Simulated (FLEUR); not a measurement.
# HfS2 (P-3m1) in FLEUR: settings compared

Aim: see how the results for HfS2 move with the level of theory and the settings. Levels: PBE, revPBE. Tasks: band structure, equation of state.

Everything below comes from runs of FLEUR, more than one build. Logs are shortened: lines on timing, memory, paths and dates and some standing lists are left out, and cuts for length are marked.

**The experiment to reproduce.**

From “Stress-Tuned Optical Transitions in Layered 1T-MX2 (M= Hf, Zr, Sn; X= S, Se) Crystals”, 2022, arxiv:2210.12074, for a bulk crystal of HfS2: band gap 1.96 eV (indirect).

From “Stress-Tuned Optical Transitions in Layered 1T-MX2 (M=Hf, Zr, Sn; X=S, Se) Crystals”, 2022, pmc:9565717, for a bulk crystal of HfS2: band gap 1.96 eV (indirect).

The runs below are set against these values where they give the same quantity.

### 1 Starting point

It takes space group P-3m1 (No. 164, trigonal). Conventional cell: a = 3.640 Å, b = 3.640 Å, c = 6.056 Å, α = 90.00°, β = 90.00°, γ = 120.00°. Around Hf (site symmetry -3m) lie 6 S at 2.54 Å. Around S (site symmetry 3m) lie 3 Hf at 2.54 Å.

The cell is a database's computed one.

### 2 Band structure, PBE

inp.xml

```xml
<?xml version="1.0" encoding="UTF-8" standalone="no"?>
<fleurInput fleurInputVersion="0.39">
   <comment>
      HfS2                                                                                                
   </comment>
   <calculationSetup>
      <cutoffs Kmax="4.49" Gmax="13.9" GmaxXC="13.9" numbands="0"/>
      <scfLoop itmax="60" minDistance="0.00001" maxIterBroyd="15" imix="Anderson" alpha="0.05" precondParam="0.0" spinf="2.0"/>
      <coreElectrons ctail="T" frcor="F" kcrel="0" coretail_lmax="0"/>
      <xcFunctional name="pbe" relativisticCorrections="F"/>
      <magnetism jspins="1"/>
      <soc l_soc="F" theta="0.0" phi="0.0" spav="F"/>
      <expertModes spex="0" secvar="F"/>
      <geometryOptimization l_f="F" forcealpha="1.0" forcemix="BFGS" epsdisp="0.00001" epsforce="0.00001"/>
      <ldaU l_linMix="F" mixParam="0.05" spinf="1.0"/>
   </calculationSetup>
   <cell>
      <bzIntegration valenceElectrons="38.0" mode="hist" fermiSmearingEnergy="0.00183747">
         <kPointListSelection listName="default-1"/>
         <!-- k-points included here -->
         <xi:include xmlns:xi="http://www.w3.org/2001/XInclude" href="kpts.xml"> </xi:include>
      </bzIntegration>
      <!-- symmetry operations included here -->
      <xi:include xmlns:xi="http://www.w3.org/2001/XInclude" href="sym.xml"> </xi:include>
      <bulkLattice scale="1.0">
         <bravaisMatrix>
[... 29 lines left out ...]
            <stateOccupation state="(3p3/2)" spinUp="1.333333" spinDown="1.333333"/>
         </electronConfig>
         <energyParameters s="3" p="3" d="3" f="4"/>
         <lo type="SCLO" l="0" n="3" eDeriv="2"/>
         <lo type="SCLO" l="1" n="3" eDeriv="2"/>
         <lo type="SCLO" l="2" n="3" eDeriv="2"/>
         <lo type="SCLO" l="3" n="4" eDeriv="2"/>
      </species>
   </atomSpecies>
   <atomGroups>
      <atomGroup species="Hafnium (Hf)">
         <relPos label="                   1">.0000000000 .0000000000 .0000000000</relPos>
         <force calculate="T" relaxXYZ="TTT"/>
      </atomGroup>
      <atomGroup species="Sulfur (S)">
         <relPos label="                   2">1.000/3.000 -1.000/3.000 .2360479500</relPos>
         <relPos label="                   3">-1.000/3.000 1.000/3.000 -.2360479500</relPos>
         <force calculate="T" relaxXYZ="TTT"/>
      </atomGroup>
   </atomGroups>
   <output dos="F" band="F" slice="F">
      <checks vchk="F" cdinf="F"/>
      <bandDOS minEnergy="-.5*Htr" maxEnergy="0.5*Htr" sigma="0.015" storeEVData="T"/>
      <vacuumDOS vacdos="F" integ="F" star="F" nstars="0" locx1="0.0" locy1="0.0" locx2="0.0" locy2="0.0" nstm="0" tworkf="0.0"/>
      <unfoldingBand unfoldBand="F" supercellX="1" supercellY="1" supercellZ="1"/>
      <plotting iplot="0" polar="F">
         <plot TwoD="T" vec1="  1.0  0.0  0.0" vec2="  0.0  1.0  0.0" vec3="  0.0  0.0  1.0" zero="  0.0  0.0  0.0" file="plot"/>
      </plotting>
      <chargeDensitySlicing numkpt="0" minEigenval="0.0" maxEigenval="0.0" nnne="0" pallst="F"/>
      <specialOutput eonly="F"/>
      <magneticCircularDichroism mcd="F" energyLo="-10.0" energyUp="0.0"/>
   </output>
  <!-- We include the file relax.xml here to enable relaxations (see documentation) -->
  <xi:include xmlns:xi="http://www.w3.org/2001/XInclude" href="relax.xml"> <xi:fallback/> </xi:include>
</fleurInput>
```

crystal.txt

```
HfS2
&input cartesian=F /
3.6396641800  0.0000000000  0.0000000000
-1.8198320900  3.1520416411  0.0000000000
0.0000000000  0.0000000000  6.0555624700
1.8897261246
1.0 1.0 1.0

3
72 0.0000000000  0.0000000000  0.0000000000
16 0.3333333333  0.6666666667  0.2360479500
16 0.6666666667  0.3333333333  0.7639520500

&kpt div1=8 div2=8 div3=5 gamma=T /
```

inp.xml (bands)

```
<?xml version="1.0" encoding="UTF-8" standalone="no"?>
<fleurInput fleurInputVersion="0.39">
   <comment>
      HfS2                                                                                                
   </comment>
   <calculationSetup>
      <cutoffs Kmax="4.49" Gmax="13.9" GmaxXC="13.9" numbands="0"/>
      <scfLoop itmax="60" minDistance="0.00001" maxIterBroyd="15" imix="Anderson" alpha="0.05" precondParam="0.0" spinf="2.0"/>
      <coreElectrons ctail="T" frcor="F" kcrel="0" coretail_lmax="0"/>
      <xcFunctional name="pbe" relativisticCorrections="F"/>
      <magnetism jspins="1"/>
      <soc l_soc="F" theta="0.0" phi="0.0" spav="F"/>
      <expertModes spex="0" secvar="F"/>
      <geometryOptimization l_f="F" forcealpha="1.0" forcemix="BFGS" epsdisp="0.00001" epsforce="0.00001"/>
      <ldaU l_linMix="F" mixParam="0.05" spinf="1.0"/>
   </calculationSetup>
   <cell>
      <bzIntegration valenceElectrons="38.0" mode="hist" fermiSmearingEnergy="0.00183747">
         <kPointListSelection listName="path-1"/>
         <!-- k-points included here -->
         <xi:include xmlns:xi="http://www.w3.org/2001/XInclude" href="kpts.xml"> </xi:include>
      </bzIntegration>
      <!-- symmetry operations included here -->
      <xi:include xmlns:xi="http://www.w3.org/2001/XInclude" href="sym.xml"> </xi:include>
      <bulkLattice scale="1.0">
         <bravaisMatrix>
[... 30 lines left out ...]
         </electronConfig>
         <energyParameters s="3" p="3" d="3" f="4"/>
         <lo type="SCLO" l="0" n="3" eDeriv="2"/>
         <lo type="SCLO" l="1" n="3" eDeriv="2"/>
         <lo type="SCLO" l="2" n="3" eDeriv="2"/>
         <lo type="SCLO" l="3" n="4" eDeriv="2"/>
      </species>
   </atomSpecies>
   <atomGroups>
      <atomGroup species="Hafnium (Hf)">
         <relPos label="                   1">.0000000000 .0000000000 .0000000000</relPos>
         <force calculate="T" relaxXYZ="TTT"/>
      </atomGroup>
      <atomGroup species="Sulfur (S)">
         <relPos label="                   2">1.000/3.000 -1.000/3.000 .2360479500</relPos>
         <relPos label="                   3">-1.000/3.000 1.000/3.000 -.2360479500</relPos>
         <force calculate="T" relaxXYZ="TTT"/>
      </atomGroup>
   </atomGroups>
   <output dos="F" band="T" slice="F">
      <checks vchk="F" cdinf="F"/>
      <bandDOS minEnergy="-.5*Htr" maxEnergy="0.5*Htr" sigma="0.015" storeEVData="T"/>
      <vacuumDOS vacdos="F" integ="F" star="F" nstars="0" locx1="0.0" locy1="0.0" locx2="0.0" locy2="0.0" nstm="0" tworkf="0.0"/>
      <unfoldingBand unfoldBand="F" supercellX="1" supercellY="1" supercellZ="1"/>
      <plotting iplot="0" polar="F">
         <plot TwoD="T" vec1="  1.0  0.0  0.0" vec2="  0.0  1.0  0.0" vec3="  0.0  0.0  1.0" zero="  0.0  0.0  0.0" file="plot"/>
      </plotting>
      <chargeDensitySlicing numkpt="0" minEigenval="0.0" maxEigenval="0.0" nnne="0" pallst="F"/>
      <specialOutput eonly="F"/>
      <magneticCircularDichroism mcd="F" energyLo="-10.0" energyUp="0.0"/>
   </output>
  <!-- We include the file relax.xml here to enable relaxations (see documentation) -->
  <xi:include xmlns:xi="http://www.w3.org/2001/XInclude" href="relax.xml"> <xi:fallback/> </xi:include>
</fleurInput>
```

Potentials or basis: all-electron, FLAPW.

On the command line:

```console
> inpgen -f crystal.txt -profile fastHighL
> # inp.xml edited to the form shown
> fleur
> fleur   # second run, on inp.xml (bands)
```

Output:

```text
Welcome to FLEUR        (www.flapw.de)
      MaX-Release 8.1          (www.max-centre.eu)

 ========== k-point set info ==========
 Selected k-point list: default-1
 k-point list type: mesh
 8 x 8 x 5
 Number of k points: 40

 ------------Calculation Setup---------------------------
 Number of OMP-threads    :            1
 Number of basis functions:          822
 Approximate size of matrices (H+S) per k-point:         0.010 GB
 --------------------------------------------------------
 Iteration:     1   Distance:      10.59381048 me/bohr^3
 Iteration:     2   Distance:       9.47953895 me/bohr^3
 Iteration:     3   Distance:       4.96663094 me/bohr^3
 Iteration:     4   Distance:       3.12447702 me/bohr^3
 Iteration:     5   Distance:       2.10388413 me/bohr^3
 Iteration:     6   Distance:       0.54178751 me/bohr^3
 Iteration:     7   Distance:       0.48753996 me/bohr^3
 Iteration:     8   Distance:       0.24827303 me/bohr^3
 Iteration:     9   Distance:       0.04025940 me/bohr^3
 Iteration:    10   Distance:       0.02222057 me/bohr^3
 Iteration:    11   Distance:       0.00529966 me/bohr^3
 Iteration:    12   Distance:       0.00504477 me/bohr^3
 Iteration:    13   Distance:       0.00043427 me/bohr^3
 Iteration:    14   Distance:       0.00025838 me/bohr^3
 Iteration:    15   Distance:       0.00003741 me/bohr^3
 Iteration:    16   Distance:       0.00003524 me/bohr^3
 Iteration:    17   Distance:       0.00002062 me/bohr^3
 Iteration:    18   Distance:       0.00000798 me/bohr^3

 ********************************************************************
 Run finished successfully
 Stop message:
   all done
 ********************************************************************
```

output (bands):

```text
Welcome to FLEUR        (www.flapw.de)
      MaX-Release 8.1          (www.max-centre.eu)

 ========== k-point set info ==========
 Selected k-point list: path-1
 k-point list type: path
 Number of k points: 60

 ------------Calculation Setup---------------------------
 Number of OMP-threads    :            1
 Number of basis functions:          840
 Approximate size of matrices (H+S) per k-point:         0.011 GB
 --------------------------------------------------------
 Fermi energy correction for insulators:
 No automatic correction of the Fermi energy has been performed.

 Note: Band structure data (together with different weights) is also stored in the banddos.hdf file.
       A convenient way of extracting and plotting the data from that file is by making use of the

 ********************************************************************
 Run finished successfully
 Stop message:
   Charge density postprocessing done.
 ********************************************************************
```

out.xml (last iteration):

```text
<iteration numberForCurrentRun="   18" overallNumber="   18">
         <energyParameters units="Htr">
            <atomicEP atomType="1" spin="1" branch="6s" branchLowest="-2.05" branchHighest="1.81" value="0.0654193095"/>
            <atomicEP atomType="1" spin="1" branch="6p" branchLowest="-0.84" branchHighest="2.68" value="0.1985922021"/>
            <atomicEP atomType="1" spin="1" branch="5d" branchLowest="-7.19" branchHighest="0.73" value="0.2134221719"/>
            <atomicEP atomType="1" spin="1" branch="4f" branchLowest="-9.99" branchHighest="-0.23" value="-0.2062636132"/>
            <loAtomicEP atomType="1" spin="1" branch="5s" branchLowest="-18.42" branchHighest="-2.05" value="-2.0727080136"/>
            <loAtomicEP atomType="1" spin="1" branch="5p" branchLowest="-13.51" branchHighest="-0.84" value="-0.9322794350"/>
            <loAtomicEP atomType="1" spin="1" branch="5d" branchLowest="-7.19" branchHighest="0.73" value="0.2095714573"/>
            <loAtomicEP atomType="1" spin="1" branch="4f" branchLowest="-9.99" branchHighest="-0.23" value="-0.2337348523"/>
            <atomicEP atomType="2" spin="1" branch="3s" branchLowest="-7.30" branchHighest="1.03" value="-0.3355306426"/>
            <atomicEP atomType="2" spin="1" branch="3p" branchLowest="-5.27" branchHighest="1.62" value="-0.0777455201"/>
            <atomicEP atomType="2" spin="1" branch="3d" branchLowest="-9.99" branchHighest="2.20" value="0.1444782526"/>
            <atomicEP atomType="2" spin="1" branch="4f" branchLowest="-9.99" branchHighest="5.23" value="0.3109693484"/>
            <loAtomicEP atomType="2" spin="1" branch="3s" branchLowest="-7.30" branchHighest="1.03" value="-0.3355306426"/>
            <loAtomicEP atomType="2" spin="1" branch="3p" branchLowest="-5.27" branchHighest="1.62" value="-0.0780997217"/>
            <loAtomicEP atomType="2" spin="1" branch="3d" branchLowest="-9.99" branchHighest="2.20" value="0.1444751088"/>
            <loAtomicEP atomType="2" spin="1" branch="4f" branchLowest="-9.99" branchHighest="5.23" value="0.3109681329"/>
         </energyParameters>
         <eigenvalues>
            <eigenvaluesAt spin="1" ikpt="1" k_x="0.00000000" k_y="0.00000000" k_z="0.00000000">
                      -2.0728793774       -0.9211206612       -0.9168492230       -0.9168492230       -0.2738268150
                      -0.2402723230       -0.2343297712       -0.2335642339       -0.2335642339       -0.2333176776
                      -0.2333176776       -0.2327619518       -0.2061660181        0.0369887496        0.1025647609
                       0.1025647609        0.2020517547        0.2029050740        0.2029050740        0.2783917481
                       0.2783917481        0.3034969039        0.4067419966        0.4090895854        0.4090895854
                       0.4205088824        0.5560543897        0.5560543897        0.6324525004        0.6808659656
[... 35 lines left out ...]
            <totalCharge value="38.0000000000"/>
         </valenceDensity>
         <coreStates atomType="     1" atomicNumber=" 72" spin="1" kinEnergy="  16349.5845198179" eigValSum="  -9229.6555699180" lostElectrons=" 0.000002">
            <state n="1" l="0" j="0.5" energy="-2395.7361636708" weight="1.0000000000"/>
            <state n="2" l="0" j="0.5" energy="-409.1354415232" weight="1.0000000000"/>
            <state n="2" l="1" j="0.5" energy="-390.6998486892" weight="1.0000000000"/>
            <state n="2" l="1" j="1.5" energy="-346.8957309864" weight="2.0000000000"/>
            <state n="3" l="0" j="0.5" energy="-92.9249474961" weight="1.0000000000"/>
            <state n="3" l="1" j="0.5" energy="-84.7606732235" weight="1.0000000000"/>
            <state n="3" l="1" j="1.5" energy="-75.3727340759" weight="2.0000000000"/>
            <state n="4" l="0" j="0.5" energy="-18.4154178849" weight="1.0000000000"/>
            <state n="3" l="2" j="1.5" energy="-61.5716423085" weight="2.0000000000"/>
            <state n="3" l="2" j="2.5" energy="-59.5244063202" weight="3.0000000000"/>
            <state n="4" l="1" j="0.5" energy="-15.0715889533" weight="1.0000000000"/>
            <state n="4" l="1" j="1.5" energy="-12.9234440636" weight="2.0000000000"/>
            <state n="4" l="2" j="1.5" energy="-7.4326818414" weight="2.0000000000"/>
            <state n="4" l="2" j="2.5" energy="-7.0393393353" weight="3.0000000000"/>
         </coreStates>
         <coreStates atomType="     2" atomicNumber=" 16" spin="1" kinEnergy="    387.5577198667" eigValSum="   -222.1197720041" lostElectrons=" 0.000718">
            <state n="1" l="0" j="0.5" energy="-87.9264394420" weight="1.0000000000"/>
            <state n="2" l="0" j="0.5" energy="-7.3055383582" weight="1.0000000000"/>
            <state n="2" l="1" j="0.5" energy="-5.3068690106" weight="1.0000000000"/>
            <state n="2" l="1" j="1.5" energy="-5.2605195956" weight="2.0000000000"/>
         </coreStates>
         <allElectronCharges>
            <spinDependentCharge spin="1" total="104.0000000" interstitial="7.3037561" mtSpheres="96.6962438"/>
            <totalCharge value="103.9999999905"/>
         </allElectronCharges>
         <totalEnergy                                    value="   -15896.4037391564" units="Htr">
            <sumOfEigenvalues                            value="    -9686.3577974930">
               <coreElectrons value="-9673.8951139262"/>
               <valenceElectrons value="-12.4626835669"/>
            </sumOfEigenvalues>
            <densityCoulombPotentialIntegral value="-26907.2727240800"/>
            <densityEffectivePotentialIntegral value="-27379.0528462350"/>
            <chargeDenXCDenIntegral value="-361.2569397481"/>
            <FockExchangeEnergyValence value="0.0000000000"/>
            <FockExchangeEnergyCore value="0.0000000000"/>
            <atomTypeDependentContributions atomType="1">
               <electronNucleiInteractionDifferentMTs value="18780.3741641920"/>
               <MadelungTerm value="-34.5045140803"/>
            </atomTypeDependentContributions>
            <atomTypeDependentContributions atomType="2">
               <electronNucleiInteractionDifferentMTs value="936.3913569756"/>
               <MadelungTerm value="-22.9354508623"/>
            </atomTypeDependentContributions>
            <tkbTimesEntropy value="0.0000000000"/>
            <freeEnergy value="-15896.4037391564"/>
            <extrapolationTo0K value="-15896.4037391564"/>
         </totalEnergy>
         <densityConvergence units="me/bohr^3">
            <chargeDensity spin="1" distance="0.0000079830"/>
         </densityConvergence>
      </iteration>
```

It took 2.7 min on 1 thread of Intel Xeon Platinum 8259CL at 2.50GHz (Skylake/Cascade Lake), shared host; peak memory 0.08 GiB.

Results:

```
Free energy                                           : -432563.1821 eV
Band gap on the k mesh                                : 1.20 eV, indirect (least direct gap 1.92 eV)
Band gap along the path                               : 1.18 eV, indirect (least direct gap 1.98 eV)
Valence electrons inside the program's atomic spheres : Hf 23.85; S 3.42 (radii Hf 2.59, S 1.85 bohr)
```

Levels at the corners of the path, in eV from the valence-band top:
```tsv
point	band 17	band 18	band 19	band 20	band 21	band 22
Γ	-0.06	-0.04	-0.04	2.02	2.02	2.70
M	-2.39	-1.75	-1.24	1.32	4.06	4.07
K	-2.03	-2.03	-1.63	2.62	3.74	3.74
Γ	-0.06	-0.04	-0.04	2.02	2.02	2.70
A	-1.59	-0.12	-0.12	1.99	1.99	2.95
L	-2.28	-1.06	-0.91	1.18	4.05	4.11
H	-2.03	-1.76	-1.76	2.78	3.45	3.45
A	-1.59	-0.12	-0.12	1.99	1.99	2.95
L	-2.28	-1.06	-0.91	1.18	4.05	4.11
M	-2.39	-1.75	-1.24	1.32	4.06	4.07
K	-2.03	-2.03	-1.63	2.62	3.74	3.74
H	-2.03	-1.76	-1.76	2.78	3.45	3.45
```

Core levels (eV from the Fermi level):
```csv
atom,levels
1 Hf,"1s1/2 -65196.9, 2s1/2 -11138.7, 2p1/2 -10637.0, 2p3/2 -9445.1, 3s1/2 -2534.2, 3p1/2 -2312.0, 3p3/2 -2056.6, 4s1/2 -506.7, 3d3/2 -1681.0, 3d5/2 -1625.3, 4p1/2 -415.7, 4p3/2 -357.2, 4d3/2 -207.8, 4d5/2 -197.1"
2 S,"1s1/2 -2398.2, 2s1/2 -204.3, 2p1/2 -150.0, 2p3/2 -148.7"
3 S,"1s1/2 -2398.2, 2s1/2 -204.3, 2p1/2 -150.0, 2p3/2 -148.7"
```

Caveat: spin-orbit coupling is left out, which moves the levels of the heavy elements.

[end of part 1 of 2]
